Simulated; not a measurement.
# NbN (P6_3/mmc), two-dimensional strain map

Theory: DFT PBE, scalar-relativistic, plane waves, PAW. Cutoff 420 eV, Γ-centred 18×18×10 k-points, Gaussian smearing of 0.15 eV. No spin polarisation. Energies are free energies at this smearing, counted from the undisturbed cell; pressure is positive in compression.

Reference structure (as given, not relaxed at this level; it stands at 5.4 GPa; this form isn't the usual structure):

```yaml
crystal:
  lattice:
    - [2.96700, 0.00000, 0.00000]
    - [-1.48350, 2.56950, 0.00000]
    - [0.00000, 0.00000, 5.53800]
  atoms:
    - { symbol: Nb, position: [0.33333, 0.66667, 0.25000] }
    - { symbol: Nb, position: [0.66667, 0.33333, 0.75000] }
    - { symbol: N, position: [0.00000, 0.00000, 0.00000] }
    - { symbol: N, position: [0.00000, 0.00000, 0.50000] }
```

The cell is strained by p along both x and y and by q along z, fractional coordinates fixed. Points are written (p, q).

Energy above the undisturbed cell in meV/atom (a dash: not computed):

```csv
p \ q,-0.080,-0.040,0.000,0.040,0.080
-0.080,921.0,649.7,487.8,415.2,416.3
-0.040,418.8,224.6,125.8,?,150.8
0.000,183.5,51.0,0.0,18.4,93.6
0.040,145.4,?,50.5,96.8,?
0.080,250.9,?,227.7,295.8,406.2
```

Task: Fill in the withheld energies.

Result: (-0.040, 0.040): 106.1; (0.040, -0.040): 63.4; (0.040, 0.080): 192.9; (0.080, -0.040): 209.3.

Time and hardware: 25 of the runs behind this (PBE single point; inputs of 4 atoms) took 2.2 to 4 s of wall time each (median 2.6 s), on one thread (processor not recorded). The program was a development build.
